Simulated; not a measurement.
## Kick test of a cell of InGaSe2

It was relaxed at this level from a Materials Project cell.

These are results of DFT PBE, scalar-relativistic, plane waves, PAW, not measurements. Cutoff 420 eV; k points 8×8×8 on the computed 8-atom cell (Γ-centred); Gaussian smearing, width 0.10 eV; no spin polarisation.

The cell below (8 atoms, space group I4/mcm (No. 140)) is relaxed within its symmetry.

```
In Ga Se
1.0
    -4.17105    4.17105    3.10994
     4.17105   -4.17105    3.10994
     4.17105    4.17105   -3.10994
In Ga Se
2 2 4
Cartesian
  0.0000 0.0000 3.2643
  0.0000 0.0000 0.1543
  4.1711 0.0000 1.7088
  0.0000 4.1711 1.7088
  2.8358 1.3352 0.1538
  1.3352 2.8358 3.2637
  2.8358 -1.3352 3.2637
  1.3352 5.5063 0.1538
```

For the test it was strained at random (σ = 1.5 % a component), the atoms were moved at random (σ = 0.05 Å), and all was relaxed again on a coarse 4×4×4 mesh (in the run’s order of axes) with 0.20 eV smearing, with no symmetry imposed.

Question: What happens?

Answer: It returns, within 1 meV/atom of the unmoved cell on that mesh and with the same symmetry when read at 0.1 Å (P1 at 0.01 Å, so small strains and shifts remain). So it is stable against the distortions that fit this cell and that this random move excites. Modes that don't fit the cell aren't tested.

Wall-clock times with 8 atoms in the input, where recorded: PBE single point, 6.9 s; PBE cell relaxation (2 runs), 89 s to 6.3 min each. They ran on one thread of AMD EPYC 9R45 (Zen 5). The times give a sense of scale, and aren't a controlled comparison. The hosts were shared, so the times are rough. The program was a development build.
